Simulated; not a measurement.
# Sn: a short trajectory by PAW and LAPW

How do the atoms of Sn move (20 steps of 3 fs at constant energy, with velocities drawn for 300 K), by PAW and LAPW? Both runs start alike, so that frozen cores can be judged against all electrons.

Method: DFT PBE, scalar-relativistic.

**Experimental background.**

White tin ($\beta$-Sn): measured values

Q: Which phase is meant, and what are its cell and bond lengths?
A: The phase is metallic white tin, tetragonal $I4_1/amd$, which survives metastably at low temperature, where grey tin is stable. Rietveld refinement of the tin in a ball-milled Si-Ni-Sn-Al composite gives $a = 5.8303 \pm 0.0002$ Å and $c = 3.1822 \pm 0.0001$ Å [7, 8]. Scanning 3DXRD on a whisker from a tin coating on copper gives smaller averages, 5.812 and 3.170 Å, which the source warns may not be stress-free [9]; the composite agrees better with the usual 5.83 and 3.18 Å. EXAFS on bulk tin at room temperature finds four neighbours at 3.02 Å and two at 3.18 Å [10]. Thermal expansion up to room temperature lengthens the cell by some tenths of a per cent over a static one, more along $c$ than along $a$.

Q: At what temperature does it become superconducting?
A: Resistance falls sharply to zero at 3.8 K in a film grown by molecular beam epitaxy on an InAlSb buffer [1]. Magnetometry on a $^{119}$Sn foil gives $3.85 \pm 0.05$ K [2]. Both lie slightly above the usual bulk value of 3.7 K.

Q: What is the $^{119}$Sn isomer shift?
A: At room temperature, relative to BaSnO$_3$, it is $2.56 \pm 0.01$ mm/s for $\beta$-Sn in a decomposed Sr-Sn-O sample [3] and $2.56 \pm 0.02$ mm/s for bulk metal [5]. A 30 nm polycrystalline film on SiO$_2$/Si gives $2.64 \pm 0.01$ mm/s relative to SnO$_2$ [4]. The two oxides have nearly the same zero, so the choice of reference does not explain the difference. A value quoted from earlier work is 2.60 mm/s at 4.2 K [3].

Q: How does the Knight shift respond to pressure?
A: NMR on high-purity powder gives the perpendicular component for $^{119}$Sn minus the $^{63}$Cu shift of copper metal. At 4.2 K this difference falls from 0.439% at ambient pressure to 0.342% at 9.33 GPa; at room temperature it falls from 0.463% to 0.363% at 8.89 GPa [11]. The copper shift must be added to obtain that of tin itself.

Q: What is known of its vibrations and its reaction with lithium?
A: The film on InAlSb shows a Raman peak at 125 cm$^{-1}$, assigned to the optical phonon of $\beta$-Sn [1]. In lithium cells at room temperature, the plateau assigned to Li$_2$Sn$_5$ formation lies at 0.64 V against Li/Li$^+$ [6]. Being measured under current during lithiation, it lies below the equilibrium voltage.

Sources

[1] "Controlling structural phases of Sn through lattice engineering" (2024, arXiv:2407.17609)
[2] "The influence of phonon softening on the superconducting critical temperature of Sn nanostructures" (2020, doi:10.1038/s41598-020-62617-4)
[3] "Negative ionic states of tin in the oxide superconductor Sr$_{3-x}$SnO revealed by M\"{o}ssbauer spectroscopy" (2019, arXiv:1911.12934)
[4] "Structural and electronic properties of the pure and stable elemental 3D topological Dirac semimetal $\alpha$-Sn" (2019, arXiv:1912.01470)
[5] "Role of Structure and Composition on the Performances of P-Type Tin Oxide Thin-Film Transistors Processed at Low-Temperatures" (2019, doi:10.3390/nano9030320)
[6] "Structural and Electrochemical Properties of Type VIII Ba8Ga16−δSn30+δ Clathrate (δ ≈ 1) during Lithiation" (2021, doi:10.1021/acsami.1c07240)
[7] "Role of silicon and carbon on the structural and electrochemical properties of Si-Ni$_{3.4}$Sn$_4$-Al-C anodes for Li-ion batteries" (2020, arXiv:2006.12552)
[8] "Impact of Surface Chemistry of Silicon Nanoparticles on the Structural and Electrochemical Properties of Si/Ni3.4Sn4 Com-posite Anode for Li-Ion Batteries" (2021, arXiv:2101.01560)
[9] "Scanning 3DXRD Measurement of Grain Growth, Stress, and Formation of Cu6Sn5 around a Tin Whisker during Heat Treatment" (2019, doi:10.3390/ma12030446)
[10] "Metallic tin quantum sheets confined in graphene toward high-efficiency carbon dioxide electroreduction" (2016, doi:10.1038/ncomms12697)
[11] "Space efficient opposed-anvil high-pressure cell and its application to optical and NMR measurements up to 9 GPa" (2009, arXiv:0910.1767)

The runs below aren't set against these values.

### Step 1. The structure to begin with

The cell holds 4 atoms (Sn4): a = 8.852 Å, b = 4.426 Å, c = 4.426 Å, α = 97.45°, β = 97.45°, γ = 137.79°.

Coordinates:

```xyz
4
Lattice="-5.8393 5.8393 3.1876 2.9196 -2.9196 1.5938 2.9196 2.9196 -1.5938" Properties=species:S:1:pos:R:3 pbc="T T T"
Sn    0.0000    0.0000    0.0000
Sn   -2.9196    2.9196    1.5938
Sn    0.0000    2.9196    0.7969
Sn   -2.9196    5.8393    2.3907
```

The cell comes from a crystallographic database entry that wasn't checked; take it as a given geometry, which may be far from equilibrium.

### Step 2. PAW with frozen cores

Contents of input.yaml:

```yaml
crystal:
  lattice:
    - [-5.83928815, 5.83928815, 3.1876]
    - [2.919644075, -2.919644075, 1.5938]
    - [2.919644075, 2.919644075, -1.5938]
  atoms:
    - { symbol: Sn, position: [0.0, 0.0, 0.0] }
    - { symbol: Sn, position: [0.5, 0.0, 0.0] }
    - { symbol: Sn, position: [0.375, 0.25, 0.5] }
    - { symbol: Sn, position: [0.875, 0.25, 0.5] }
kpoints:
  mp_grid: { grid: [4, 7, 5] }
scf:
  occupations: { method: fermi_dirac, width: 0.08 }
hamiltonian:
  xc: pbe
  pseudopotentials: { kind: paw }
output:
  forces: true
  stress: true
md:
  timestep: 3.0
  n_steps: 20
  ensemble: nve
  temperature: 300
  initial_velocities: maxwell_boltzmann
  seed: 403491
```

Run with:

```bash
dft run input.yaml --threads 2 --pin off --max-ram 4096MiB --backend cpu --events-out ev --progress --plain --runs-dir out
```

What it wrote, cut to the lines that bear on the results:

```text
Warning: md: disabling space-group detection — thermal motion breaks the input geometry's symmetry, so no spatial operation reduces the k-mesh or symmetrises the density; time reversal is kept, so that k and −k are solved as one point where they differ and the mesh holds both, and exact [...]
Warning: output.stress: scf.convergence.dr2_threshold = 4e-9 eV (the default of an md: trajectory) is looser than the 4e-10 eV advised for a printed stress (1e-10 eV for each atom of the cell: 4). What an SCF threshold leaves in a stress goes as its square root, and in the free energy as [...]
Pseudopotentials: kind: paw
Pseudopotential: Sn, paw, valence charge 14, recommended cutoff 420 eV (normal)
Functional definition: PBE
[...]
Crystal: 4 atoms, lattice volume = 108.689 Å³
Basis set: ecut = 420 eV, 2157 PW (Γ), exchange–correlation on 120×60×60 points (8 copies of the dense FFT grid, shifted against one another)
Bands: 34, of which v1, the nominal top of the filled ones, is band 28 counted from 1 (27 counted from 0)
Symmetry: 1 space group operations
k-points: 71 of 140 (time reversal used)
[...]
SCF iter   1: F=—  HF=-24096.646284 eV  |F-HF|=—  |Δ(HF+E_count)|=         —  Δρ=1.08e-3  dr2=7.64e-4  ethr=1.77e-3  ⟨swp⟩=7.3  Hψ=10691  notcnv=0  defer=3
[...]
md step     0: t =     0.00 fs  T =   300.0 K  F+E_penalty+E_count = -24096.64352640 eV  E_kin = 0.116334 eV  conserved = -24096.52719240 eV  P_inst = 2.6387 GPa  (7 SCF iters)
[...]
md step     4: t =    12.00 fs  T =   295.8 K  F+E_penalty+E_count = -24096.64187739 eV  E_kin = 0.114688 eV  conserved = -24096.52718899 eV  P_inst = 2.6491 GPa  (6 SCF iters)
[...]
md step     5: t =    15.00 fs  T =   292.8 K  F+E_penalty+E_count = -24096.64073025 eV  E_kin = 0.113543 eV  conserved = -24096.52718770 eV  P_inst = 2.6543 GPa  (2 SCF iters)
[...]
SCF iter   2: F=-24096.639322 eV  HF=-24096.639322 eV  |F-HF|=9.17e-10  |Δ(HF+E_count)|=   1.86e-9  Δρ=2.50e-6  dr2=3.68e-9  ethr=7.14e-12  ⟨swp⟩=3.0  Hψ=8550  notcnv=0
```

### Step 3. The log goes on: 20 steps of 3.0 fs from 300 K

The log, continued, cut to the lines that bear on the results:

```text
[...]
md step     6: t =    18.00 fs  T =   289.2 K  F+E_penalty+E_count = -24096.63932221 eV  E_kin = 0.112136 eV  conserved = -24096.52718629 eV  P_inst = 2.6604 GPa  (2 SCF iters)
[...]
md step     9: t =    27.00 fs  T =   274.8 K  F+E_penalty+E_count = -24096.63375257 eV  E_kin = 0.106571 eV  conserved = -24096.52718133 eV  P_inst = 2.6838 GPa  (2 SCF iters)
[...]
md step    12: t =    36.00 fs  T =   256.6 K  F+E_penalty+E_count = -24096.62669633 eV  E_kin = 0.099520 eV  conserved = -24096.52717584 eV  P_inst = 2.7129 GPa  (3 SCF iters)
[...]
md step    15: t =    45.00 fs  T =   236.5 K  F+E_penalty+E_count = -24096.61889141 eV  E_kin = 0.091721 eV  conserved = -24096.52717063 eV  P_inst = 2.7452 GPa  (3 SCF iters)
[...]
SCF converged after 5 iterations
Free energy (F): -24096.606091 eV
[...]
E sigma→0 (E₀):  -24096.584229 eV
Entropy (-TS):   -0.043724 eV (-10.931 meV/atom)
Fermi energy:    10.697872 eV
[...]
--- Forces (eV/Å), atoms counted from 1 ---
  atom   1  Sn     0.10773415    -0.08794402    -0.09065791
  atom   2  Sn    -0.18104878     0.08187161     0.17797168
  atom   3  Sn     0.20089086     0.10623504    -0.19785903
  atom   4  Sn    -0.12757568    -0.10016379     0.11054532
[...]
--- Stress (GPa, compression-positive) ---
        4.378843      -0.419103       0.227837
       -0.419103       1.554128       0.109271
        0.227837       0.109271       2.152684
  P = ⅓ Tr σ = 2.6952 GPa (26.952 kbar)
--- MD trajectory: 20 steps, t = 0.0 → 60.0 fs ---
  final state: T = 203.5 K   F+E_penalty+E_count = -24096.60609111 eV   E_kin = 0.078927 eV
  conserved energy: peak-to-peak 2.818e-5 eV (7.046e-6 eV/atom) over 60.0 fs
```

It took 2.4 min on 2 threads of Intel Xeon Platinum 8259CL at 2.50GHz (Skylake/Cascade Lake), shared host; peak memory 0.63 GiB.

### Step 4. What the atoms did

The trajectory, every 2 steps (energies from step 0); msd is the mean square displacement from the start, the centre of mass held:

| time (fs) | T (K) | potential energy change (meV/atom) | total energy change (meV/atom) | pressure (GPa) | msd Sn (Å²) |
| --- | --- | --- | --- | --- | --- |
| 0.0 | 300 | 0.0 | 0.00 | 2.6 | 0.000 |
| 6.0 | 299 | 0.1 | 0.00 | 2.6 | 0.000 |
| 12.0 | 296 | 0.4 | 0.00 | 2.6 | 0.001 |
| 18.0 | 289 | 1.1 | 0.00 | 2.7 | 0.002 |
| 24.0 | 280 | 1.9 | 0.00 | 2.7 | 0.003 |
| 30.0 | 269 | 3.0 | 0.00 | 2.7 | 0.004 |
| 36.0 | 257 | 4.2 | 0.00 | 2.7 | 0.006 |
| 42.0 | 243 | 5.5 | 0.01 | 2.7 | 0.008 |
| 48.0 | 230 | 6.8 | 0.01 | 2.8 | 0.010 |
| 54.0 | 216 | 8.1 | 0.01 | 2.8 | 0.012 |
| 60.0 | 204 | 9.4 | 0.01 | 2.8 | 0.015 |

time (fs), T (K) and a bar:
```
      0.0        300 ##############################
      3.0        300 ##############################
      6.0        299 ##############################
      9.0        298 #############################
     12.0        296 #############################
     15.0        293 ############################
     18.0        289 ###########################
     21.0        285 #########################
     24.0        280 ########################
     27.0        275 ######################
     30.0        269 ####################
     33.0        263 ##################
     36.0        257 ################
     39.0        250 ##############
     42.0        243 ############
     45.0        237 ##########
     48.0        230 ########
     51.0        223 ######
     54.0        216 ####
     57.0        210 ##
     60.0        204
```

### Step 5. Snapshots as a file

Extended XYZ, with forces in eV/Å:

```xyz
4
Lattice="-5.839 5.839 3.188 2.920 -2.920 1.594 2.920 2.920 -1.594" Properties=species:S:1:pos:R:3:forces:R:3 pbc="T T T" time_fs=6.0 T=299 dE=0.0002
Sn    0.000    0.007   -0.005    0.017   -0.050   -0.022
Sn   -2.919    2.911    1.581   -0.023   -0.014    0.019
Sn   -0.005    2.918    0.814    0.025    0.049   -0.013
Sn   -2.915    5.842    2.392   -0.019    0.016    0.016
4
Lattice="-5.839 5.839 3.188 2.920 -2.920 1.594 2.920 2.920 -1.594" Properties=species:S:1:pos:R:3:forces:R:3 pbc="T T T" time_fs=15.0 T=293 dE=0.0028
Sn    0.000    0.018   -0.013    0.039   -0.066   -0.041
Sn   -2.918    2.898    1.561   -0.062    0.016    0.059
Sn   -0.012    2.915    0.840    0.068    0.065   -0.044
Sn   -2.909    5.847    2.394   -0.044   -0.015    0.026
4
Lattice="-5.839 5.839 3.188 2.920 -2.920 1.594 2.920 2.920 -1.594" Properties=species:S:1:pos:R:3:forces:R:3 pbc="T T T" time_fs=24.0 T=280 dE=0.0077
Sn    0.000    0.028   -0.021    0.059   -0.077   -0.056
Sn   -2.917    2.885    1.541   -0.101    0.040    0.094
Sn   -0.019    2.913    0.865    0.110    0.079   -0.076
Sn   -2.903    5.852    2.396   -0.069   -0.041    0.038
4
Lattice="-5.839 5.839 3.188 2.920 -2.920 1.594 2.920 2.920 -1.594" Properties=species:S:1:pos:R:3:forces:R:3 pbc="T T T" time_fs=30.0 T=269 dE=0.0120
Sn    0.001    0.035   -0.026    0.072   -0.083   -0.066
Sn   -2.917    2.877    1.529   -0.124    0.052    0.115
Sn   -0.024    2.912    0.882    0.136    0.087   -0.096
Sn   -2.900    5.855    2.397   -0.083   -0.056    0.047
4
Lattice="-5.839 5.839 3.188 2.920 -2.920 1.594 2.920 2.920 -1.594" Properties=species:S:1:pos:R:3:forces:R:3 pbc="T T T" time_fs=36.0 T=257 dE=0.0168
Sn    0.001    0.041   -0.032    0.083   -0.087   -0.074
Sn   -2.917    2.869    1.517   -0.145    0.062    0.133
Sn   -0.027    2.911    0.898    0.158    0.094   -0.117
Sn   -2.896    5.857    2.399   -0.097   -0.069    0.058
4
Lattice="-5.839 5.839 3.188 2.920 -2.920 1.594 2.920 2.920 -1.594" Properties=species:S:1:pos:R:3:forces:R:3 pbc="T T T" time_fs=45.0 T=237 dE=0.0246
Sn    0.003    0.050   -0.041    0.097   -0.090   -0.083
Sn   -2.918    2.857    1.499   -0.169    0.073    0.155
Sn   -0.032    2.911    0.922    0.185    0.101   -0.148
Sn   -2.892    5.861    2.402   -0.113   -0.084    0.076
4
Lattice="-5.839 5.839 3.188 2.920 -2.920 1.594 2.920 2.920 -1.594" Properties=species:S:1:pos:R:3:forces:R:3 pbc="T T T" time_fs=54.0 T=216 dE=0.0325
Sn    0.005    0.059   -0.051    0.106   -0.090   -0.089
Sn   -2.920    2.845    1.482   -0.181    0.079    0.171
Sn   -0.036    2.911    0.945    0.199    0.105   -0.178
Sn   -2.888    5.864    2.405   -0.124   -0.095    0.096
4
Lattice="-5.839 5.839 3.188 2.920 -2.920 1.594 2.920 2.920 -1.594" Properties=species:S:1:pos:R:3:forces:R:3 pbc="T T T" time_fs=60.0 T=204 dE=0.0374
Sn    0.007    0.064   -0.057    0.108   -0.088   -0.091
Sn   -2.922    2.838    1.472   -0.181    0.082    0.178
Sn   -0.038    2.911    0.959    0.201    0.106   -0.198
Sn   -2.886    5.866    2.408   -0.128   -0.100    0.111
```

### Step 6. LAPW, all electrons

Changes to input.yaml since step 2:

```diff
@@ -16,3 +16,3 @@
   xc: pbe
-  pseudopotentials: { kind: paw }
+  pseudopotentials: { kind: all_electron, lapw: { basis_error: 0.001 } }
 output:
```

Run with:

```bash
dft run input.yaml --threads 2 --pin off --max-ram 4096MiB --backend cpu --events-out ev --progress --plain --runs-dir out
```

What it wrote, cut to the lines that bear on the results:

```text
Warning: md: disabling space-group detection — thermal motion breaks the input geometry's symmetry, so no spatial operation reduces the k-mesh or symmetrises the density; time reversal is kept, so that k and −k are solved as one point where they differ and the mesh holds both, and exact [...]
LAPW: plane waves up to 7.737 Å⁻¹, error target 1.0e-3 eV per atom; small_component_spin mean_spin; Sn in spheres of 1.468 Å, 22 of its electrons in bands, Dirac shells []
[...]
Pseudopotentials: kind: all_electron
Pseudopotential: Sn, LAPW, valence charge 22, Koelling and Harmon's equation, gaussian nucleus
[... 1 set-up line as earlier in the session ...]
[...]
Crystal: 4 atoms, lattice volume = 108.689 Å³
Basis set: ecut = 228.0992542407064 eV, 845 PW (Γ), FFT grids on a1+2a2+a3, a2, a3, exchange–correlation at level 2
Bands: 53, of which v1, the nominal top of the filled ones, is band 44 counted from 1 (43 counted from 0)
[... 1 set-up line as earlier in the session ...]
k-points: 71 of 140 (time reversal used)
[...]
md step     2: t =     6.00 fs  T =   299.5 K  F+E_penalty+E_count = -672357.53391852 eV  E_kin = 0.116126 eV  conserved = -672357.41779252 eV  P_inst = 2.6442 GPa  (7 SCF iters)
[...]
md step     4: t =    12.00 fs  T =   295.8 K  F+E_penalty+E_count = -672357.53247700 eV  E_kin = 0.114687 eV  conserved = -672357.41779040 eV  P_inst = 2.6515 GPa  (7 SCF iters)
[...]
md step     6: t =    18.00 fs  T =   289.2 K  F+E_penalty+E_count = -672357.52991900 eV  E_kin = 0.112131 eV  conserved = -672357.41778767 eV  P_inst = 2.6628 GPa  (3 SCF iters)
[...]
md step     8: t =    24.00 fs  T =   280.1 K  F+E_penalty+E_count = -672357.52640235 eV  E_kin = 0.108618 eV  conserved = -672357.41778440 eV  P_inst = 2.6775 GPa  (2 SCF iters)
[...]
md step     9: t =    27.00 fs  T =   274.8 K  F+E_penalty+E_count = -672357.52434321 eV  E_kin = 0.106561 eV  conserved = -672357.41778263 eV  P_inst = 2.6860 GPa  (2 SCF iters)
[...]
md step    10: t =    30.00 fs  T =   269.1 K  F+E_penalty+E_count = -672357.52211806 eV  E_kin = 0.104337 eV  conserved = -672357.41778081 eV  P_inst = 2.6951 GPa  (7 SCF iters)
SCF iter   1: F=—  HF=-672357.519754 eV  |F-HF|=—  |Δ(HF+E_count)|=         —  Δρ=3.09e-6  dr2=2.26e-8  ethr=7.91e-11  ⟨swp⟩=5.3  Hψ=19811  notcnv=0
```

### Step 7. More of the same log: 20 steps of 3.0 fs from 300 K, LAPW in place of PAW files

The log, continued, cut to the lines that bear on the results:

```text
[...]
SCF iter   2: F=—  HF=-672357.519754 eV  |F-HF|=—  |Δ(HF+E_count)|=  6.98e-10  Δρ=2.37e-6  dr2=1.19e-8  ethr=2.56e-11  ⟨swp⟩=2.0  Hψ=10561  notcnv=0
[...]
md step    11: t =    33.00 fs  T =   263.0 K  F+E_penalty+E_count = -672357.51975412 eV  E_kin = 0.101975 eV  conserved = -672357.41777898 eV  P_inst = 2.7048 GPa  (3 SCF iters)
[...]
md step    13: t =    39.00 fs  T =   250.0 K  F+E_penalty+E_count = -672357.51472121 eV  E_kin = 0.096946 eV  conserved = -672357.41777527 eV  P_inst = 2.7253 GPa  (3 SCF iters)
[...]
md step    15: t =    45.00 fs  T =   236.5 K  F+E_penalty+E_count = -672357.50946569 eV  E_kin = 0.091694 eV  conserved = -672357.41777194 eV  P_inst = 2.7468 GPa  (3 SCF iters)
[...]
md step    17: t =    51.00 fs  T =   222.9 K  F+E_penalty+E_count = -672357.50419602 eV  E_kin = 0.086427 eV  conserved = -672357.41776891 eV  P_inst = 2.7685 GPa  (2 SCF iters)
[...]
NSCF: frozen V_eff on 71 k-points
[...]
SCF converged after 7 iterations
Free energy (F): -672357.496618 eV
[...]
E sigma→0 (E₀):  -672357.474756 eV
Entropy (-TS):   -0.043724 eV (-10.931 meV/atom)
Fermi energy:    13.639414 eV
[...]
--- Forces (eV/Å), atoms counted from 1 ---
  atom   1  Sn     0.10764097    -0.08801536    -0.09070468
  atom   2  Sn    -0.18086328     0.08198509     0.17811130
  atom   3  Sn     0.20071620     0.10621138    -0.19802164
  atom   4  Sn    -0.12749395    -0.10018146     0.11061581
[...]
--- Stress (GPa, compression-positive) ---
        4.378898      -0.419168       0.227820
       -0.419168       1.557407       0.109286
        0.227820       0.109286       2.153187
  P = ⅓ Tr σ = 2.6965 GPa (26.965 kbar)
--- Band table (eV; the first three rows and the last of 71) ---
[...]
--- MD trajectory: 20 steps, t = 0.0 → 60.0 fs ---
  final state: T = 203.4 K   F+E_penalty+E_count = -672357.49661782 eV   E_kin = 0.078888 eV
  conserved energy: peak-to-peak 2.830e-5 eV (7.075e-6 eV/atom) over 60.0 fs
```

It took 17 min on 2 threads of Intel Xeon Platinum 8259CL at 2.50GHz (Skylake/Cascade Lake), shared host; peak memory 0.92 GiB.

### Step 8. Frames and traces

One step in 2; energies are changes from step 0; msd is the mean square displacement from the start, the centre of mass held:

```csv
time (fs),T (K),potential energy change (meV/atom),total energy change (meV/atom),pressure (GPa),msd Sn (Å²)
0.0,300,0.0,0.00,2.6,0.000
6.0,299,0.1,0.00,2.6,0.000
12.0,296,0.4,0.00,2.7,0.001
18.0,289,1.1,0.00,2.7,0.002
24.0,280,1.9,0.00,2.7,0.003
30.0,269,3.0,0.00,2.7,0.004
36.0,257,4.2,0.00,2.7,0.006
42.0,243,5.5,0.01,2.7,0.008
48.0,230,6.8,0.01,2.8,0.010
54.0,216,8.1,0.01,2.8,0.012
60.0,203,9.4,0.01,2.8,0.015
```

time (fs), T (K) and a bar:
```
      0.0        300 ##############################
      3.0        300 ##############################
      6.0        299 ##############################
      9.0        298 #############################
     12.0        296 #############################
     15.0        293 ############################
     18.0        289 ###########################
     21.0        285 #########################
     24.0        280 ########################
     27.0        275 ######################
     30.0        269 ####################
     33.0        263 ##################
     36.0        257 ################
     39.0        250 ##############
     42.0        243 ############
     45.0        236 ##########
     48.0        230 ########
     51.0        223 ######
     54.0        216 ####
     57.0        210 ##
     60.0        203
```

### Step 9. What came out

```
                                   quantity                                   value
                                PAW: length                        20 steps of 3 fs
      PAW: temperature, first and last step                           300 and 204 K
              PAW: temperature, second half           mean 236 K, from 204 to 269 K
         PAW: potential energy, second half  +6 meV/atom from this run's first step
    PAW: largest change of the total energy                           0.01 meV/atom
 PAW: mean square displacement, second half                             Sn 0.009 Å²
                               LAPW: length                        20 steps of 3 fs
     LAPW: temperature, first and last step                           300 and 203 K
             LAPW: temperature, second half           mean 236 K, from 203 to 269 K
        LAPW: potential energy, second half  +6 meV/atom from this run's first step
   LAPW: largest change of the total energy                           0.01 meV/atom
LAPW: mean square displacement, second half                             Sn 0.009 Å²
```

**Reading.** The temperature starts at 300 K and averages 236 K in the second half, where it still falls, from 269 to 204 K. The total energy strays from its start by at most 0.01 meV/atom, under 0.1 % of the mean kinetic energy, which is good for a step of 3 fs. The farthest move is 0.17 Å, against a mean nearest distance of 3.0 Å at the start: no atom has changed site so far. From the same start the temperatures of the two runs stay within 0.2 K of each other. A run of 60 fs with 4 atoms shows the motion but fixes no equilibrium value. The price, with the outputs that each input asks for: 17 min for LAPW against 2.4 min for PAW, about 7 to one.
